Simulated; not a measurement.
# Al (P6_3/mmc): notebook, part 2 of 2

The steps go on from the part before.

## 4. Relaxation of cell and atoms, PBE

input.yaml reads:

```yaml
crystal:
  lattice:
    - [2.8124553515, 0.0, 0.0]
    - [-1.4062276757, 2.4356577814, 0.0]
    - [0.0, 0.0, 4.86685]
  atoms:
    - { symbol: Al, position: [0.3333333333, 0.6666666667, 0.25] }
    - { symbol: Al, position: [0.6666666667, 0.3333333333, 0.75] }
hamiltonian:
  xc: pbe
  pseudopotentials: { kind: paw }
kpoints:
  mp_grid: { grid: [11, 11, 6] }
scf:
  occupations: { method: fermi_dirac, width: 0.05 }
output:
  forces: true
  stress: true
  eigenvalues: true
relax:
  f_tol: 0.01
  max_steps: 40
  cell: { stress_tol: 0.05 }
```

Potentials or basis: built-in PAW.

Command:

```sh
$ dft run input.yaml --threads 2 --pin off --max-ram 5632MiB --backend cpu --events-out ev --progress --plain --runs-dir out
```

The program printed:

```text
Warning: RAYON_NUM_THREADS=2 ignored (pool sized by the plan → 2); use --threads N
Engine: dft, x86_64-unknown-linux-gnu
Pseudopotentials: kind: paw
Pseudopotential: Al, paw, valence charge 3, recommended cutoff 420 eV (normal), Al.paw
Functional definition: PBE
  parameter kappa = 0.804
  parameter beta = 0.06672455060314922
  exchange = pbe_x(kappa = kappa, mu = beta*pi^2/3)
  correlation = pbe_c(beta = beta)
Crystal: 2 atoms, lattice volume = 33.339 Å³
Basis set: ecut = 420 eV, 665 PW (Γ), exchange–correlation on 40×40×72 points (8 copies of the dense FFT grid, shifted against one another)
Bands: 7, of which v1, the nominal top of the filled ones, is band 3 counted from 1 (2 counted from 0)
Symmetry: 24 space group operations
Space group: P63/mmc (ITA 194), of the structure as read, at distance tolerance 3.2e-5 Å
k-points: 64 of 726
Non-local potential: Al, projectors of the file, l = 0: 2, l = 1: 2, l = 2: 1
PAW form: soft (Blöchl's): semilocal exchange-correlation on the pseudo side does not see the compensation charge
PAW one-centre angular grid: Al, 110 points (default); XC on 64 Gauss nodes
Initial density: superposition of atomic densities (neutral atoms: chi_scale 0, normalization atom), corrected by the library's trained network
Initial wavefunctions: pseudopotential atomic-orbital guess
Functional: x = pbe(κ = 0.804, μ = 0.2195149727645171), c = pbe(β = 0.06672455060314922)
SCF iter   1: F=—  HF=-1074.949202 eV  |F-HF|=—  |Δ(HF+E_count)|=         —  Δρ=1.64e-3  dr2=1.03e-3  ethr=1.77e-3  ⟨swp⟩=5.4  Hψ=3771  notcnv=0
preconditioner: auto → none  [insulator: Δε(μ)=0.210 eV  Ē_g=8.975 eV  σ=0.050 eV  W_gap=0.74  n_scr=2 (ndim 8)  ℏωp=15.8 eV  f_vac=0.000  D(μ)=0.49/eV (n_scr^D=2)  ε∞_Penn≈4.1]
SCF iter   2: F=—  HF=-1074.949057 eV  |F-HF|=—  |Δ(HF+E_count)|=   1.45e-4  Δρ=6.81e-4  dr2=1.62e-4  ethr=1.71e-5  ⟨swp⟩=1.2  Hψ=976  notcnv=0
SCF iter   3: F=—  HF=-1074.949034 eV  |F-HF|=—  |Δ(HF+E_count)|=   2.27e-5  Δρ=4.96e-5  dr2=3.26e-7  ethr=2.71e-6  ⟨swp⟩=1.4  Hψ=498  notcnv=0
SCF iter   4: F=—  HF=-1074.949026 eV  |F-HF|=—  |Δ(HF+E_count)|=   8.36e-6  Δρ=7.21e-6  dr2=7.61e-9  ethr=5.43e-9  ⟨swp⟩=2.3  Hψ=625  notcnv=0
iter 5 did not close the SCF: its close was put off for the readings that it lacked (scf_convergence_deferred on its scf_iter line)
SCF iter   5: F=-1074.949026 eV  HF=-1074.949026 eV  |F-HF|=1.64e-11  |Δ(HF+E_count)|=   9.00e-9  Δρ=4.46e-7  dr2=6.66e-11  ethr=1.27e-10  ⟨swp⟩=2.0  Hψ=628  notcnv=0
SCF iter   6: F=-1074.949026 eV  HF=-1074.949026 eV  |F-HF|=2.27e-13  |Δ(HF+E_count)|=  1.48e-11  Δρ=5.64e-8  dr2=7.43e-13  ethr=1.11e-12  ⟨swp⟩=1.5  Hψ=1487  notcnv=0
SCF 1 converged in 6 iterations: F = -1074.949026 eV  dr2 = 7.43e-13
relax step   1: F+E_penalty+E_count = -1074.94902556 eV  Δ(F+E_penalty+E_count) = +0.000e0 eV  max|allowed force component| = 1.619e-17 eV/Å  Δτ_max = 0.0000 Å  P = +0.160 GPa  Ω = 33.339 Å³  (6 SCF iters, dr2 threshold 1.00e-7 eV, accepted)
Crystal: 2 atoms, lattice volume = 33.181 Å³
Basis set: ecut = 420 eV, 651 PW (Γ), exchange–correlation on 40×40×72 points (8 copies of the dense FFT grid, shifted against one another)
[... 59 lines left out ...]
SCF converged after 5 iterations
Free energy (F): -1074.967988 eV
Harris-Foulkes:  -1074.967988 eV  (|F-HF|=2.27e-13)
Internal energy: -1074.962742 eV  (E = F + TS)
E sigma→0 (E₀):  -1074.965365 eV
Entropy (-TS):   -0.005246 eV (-2.623 meV/atom)
Fermi energy:    7.863732 eV
--- Per-component energies (eV) ---
  E_band       = 20.791086
  E_kinetic    = 45.198878
  E_local      = 19.513431  (includes V_loc(G=0)·N_el)
  E_nonlocal   = 20.760178
  E_hartree    = 0.191334
  E_xc         = -79.363251
  E_vxc        = -57.768573  (∫ρ·V_xc dr)
  E_paw        = -934.638053  (= ΣΔE_a)
  E_vpaw       = -7.295491  (= ΣTr[D̂ρ^β])
  E_aug_tail   = -0.000004  (compensation charges beyond the density's cutoff)
  E_ewald      = -146.625255
  E_smearing   = -0.005246  (= −TS)
  E_closure    = 0.000000  (closes the sum)
  Σ components = -1074.967988   (vs F -1074.967988, Δ=0.00e0)
--- Forces (eV/Å), atoms counted from 1 ---
  atom   1  Al     0.00000000    -0.00000000    -0.00000000
  atom   2  Al    -0.00000000     0.00000000     0.00000000
  max |Σ_I F_I| component: 2.31e-18 eV/Å
--- Stress (GPa, compression-positive) ---
        0.021035       0.000000       0.000000
        0.000000       0.021035       0.000000
        0.000000       0.000000      -0.033783
  P = ⅓ Tr σ = 0.0028 GPa (0.028 kbar)
--- Band table (eV; the first three rows and the last of 64) ---
  k-point 0: bands = ["-3.2145", "3.2432", "3.3397", "18.5420", "18.5420", "18.8939", "18.8939"]
  k-point 1: bands = ["-3.0299", "1.3322", "5.5764", "17.4148", "18.6839", "18.6839", "19.0495"]
  k-point 2: bands = ["-2.4775", "-0.2886", "8.1711", "14.1827", "19.1046", "19.1046", "19.4929"]
  k-point 63: bands = ["5.1866", "5.1866", "5.9509", "5.9509", "7.8350", "7.8350", "17.4244"]
--- Relaxed structure (6 steps of the walk, 5 accepted, 1 SCFs on fresh bases) ---
  F+E_penalty+E_count = -1074.96798814 eV   max|allowed force component| = 1.966e-17 eV/Å   (the final SCF, on the basis selected at the relaxed cell)
  cell:  # Å, volume = 33.2685 Å³
    - [2.853737227992581, -2.929120710364389e-11, -8.589398824562311e-30]
    - [-1.4268686139709237, 2.4714089351816053, 7.25212018441943e-19]
    - [9.3194110976835e-33, 1.4490944248737537e-18, 4.717099545705776]
  atoms:
    - { symbol: Al, position: [0.33333333333333337, 0.6666666666666666, 0.25] }
    - { symbol: Al, position: [0.6666666666666667, 0.33333333333333337, 0.75] }
```

Wall time 4.5 s (2 threads of Intel Xeon at 2.70GHz, shared host); peak memory 0.32 GiB.

Results:

* Free energy: -1074.9680 eV
* Relaxed volume: 16.63 Å³/atom
* Relaxed cell: a = 2.854 Å, b = 2.854 Å, c = 4.717 Å, α = 90.00°, β = 90.00°, γ = 120.00°
* Space group after relaxing (to 0.05 Å): P6_3/mmc (No. 194)
* Energy gained by relaxing: 9.5 meV/atom
* Ionic steps: 6
* Pressure after relaxing: 0.0 GPa
* Band gap on the k mesh: none (metal or under the smearing width)

Step by step:
| step | energy change (eV) | largest force (eV/Å) | volume (Å³) |
| --- | --- | --- | --- |
| 1 | 0.0000 | 0.0000 | 33.34 |
| 2 | -0.0176 | 0.0000 | 33.18 |
| 3 | -0.0186 | 0.0000 | 33.36 |
| 4 | -0.0188 | 0.0000 | 33.26 |
| 5 | -0.0188 | 0.0000 | 33.27 |
| 6 | -0.0190 | 0.0000 | 33.27 |

Final structure:
```cif
data_structure
_symmetry_space_group_name_H-M 'P 1'
_symmetry_Int_Tables_number 1
_cell_length_a 2.8537
_cell_length_b 2.8537
_cell_length_c 4.7171
_cell_angle_alpha 90.000
_cell_angle_beta 90.000
_cell_angle_gamma 120.000
_cell_volume 33.27
loop_
_atom_site_label
_atom_site_type_symbol
_atom_site_fract_x
_atom_site_fract_y
_atom_site_fract_z
_atom_site_occupancy
Al1 Al 0.33333 0.66667 0.25000 1
Al2 Al 0.66667 0.33333 0.75000 1
```

Caveat: the plane-wave basis is chosen anew once the cell has moved, so the energies of steps on either side of that aren't comparable.

## 5. Relaxation of the atoms, PBE (strained by +2 %)

Edit input.yaml of step 4 so:

```diff
@@ -2,4 +2,4 @@
   lattice:
-    - [2.8124553515, 0.0, 0.0]
-    - [-1.4062276757, 2.4356577814, 0.0]
+    - [2.8124553515, 0.0281245535, 0.0]
+    - [-1.3818710979, 2.4215955046, 0.0]
     - [0.0, 0.0, 4.86685]
@@ -22,2 +22 @@
   max_steps: 40
-  cell: { stress_tol: 0.05 }
```

Command:

```sh
$ dft run input.yaml --threads 2 --pin off --max-ram 5632MiB --backend cpu --events-out ev --progress --plain --runs-dir out
```

Wall time 3.4 s (2 threads of Intel Xeon at 2.70GHz, shared host); peak memory 0.38 GiB.

It converged, with:

| Quantity | Value |
| --- | --- |
| Free energy | -1074.9469 eV |
| Energy gained by relaxing | 0.0 meV/atom |
| Ionic steps | 2 |
| Pressure after relaxing | 0.2 GPa |
| Band gap on the k mesh | none (metal or under the smearing width) |

Forces in eV/Å, atoms in the order of the input:
```
Al  -0.002  0.000  0.000
Al   0.002  0.000  0.000
```

Stress tensor (GPa, compression positive):
```
 1.78 -0.97  0.00
-0.97  1.72  0.00
 0.00  0.00 -2.83
```

Final structure:
```
Al
1.0
     2.81246    0.02812    0.00000
    -1.38187    2.42160    0.00000
     0.00000    0.00000    4.86685
Al
2
Direct
  0.33333 0.66667 0.25000
  0.66667 0.33333 0.75000
```

Levels at points of the mesh, in eV from the Fermi level:
| k point | band 1 | band 2 | band 3 | band 4 | band 5 | band 6 | band 7 |
| --- | --- | --- | --- | --- | --- | --- | --- |
| (0.00, 0.00, 0.00) | -11.08 | -5.08 | -4.84 | 11.00 | 11.21 | 11.29 | 11.65 |
| (0.00, 0.00, -0.50) | -9.52 | -9.52 | 2.36 | 2.36 | 12.12 | 12.12 | 12.64 |

Caveat: the thresholds are loose for stress.

## 6. The runs side by side

```tsv
task	level	cell	target pressure (GPa)	gap on the mesh (eV)	pressure (GPa)
relaxation of cell and atoms	PBEsol	relaxed to 20 GPa	20	none	20.0
relaxation of cell and atoms	PBEsol	relaxed to 30 GPa	30	none	30.0
relaxation of cell and atoms	PBE	relaxed	-	none	0.0
relaxation of the atoms	PBE	atoms relaxed from: strained by +2 %	-	none	0.2
```

Alike in all rows: potentials or basis built-in PAW; no spin polarisation; k mesh 11 × 11 × 6; cutoff (eV) 420; smearing fermi-dirac 0.05 eV.

Caveats: the plane-wave basis is chosen anew once the cell has moved, so the energies of steps on either side of that aren't comparable (some runs); the volume moved by over 15 % (some runs); the PAW data sets come from PBE, with cores solved anew for the run's functional, which leaves a small shift of forces and pressure (some runs); the thresholds are loose for stress (some runs).

Total energies depend on the potentials used, so only differences within one code and one set of settings carry meaning.
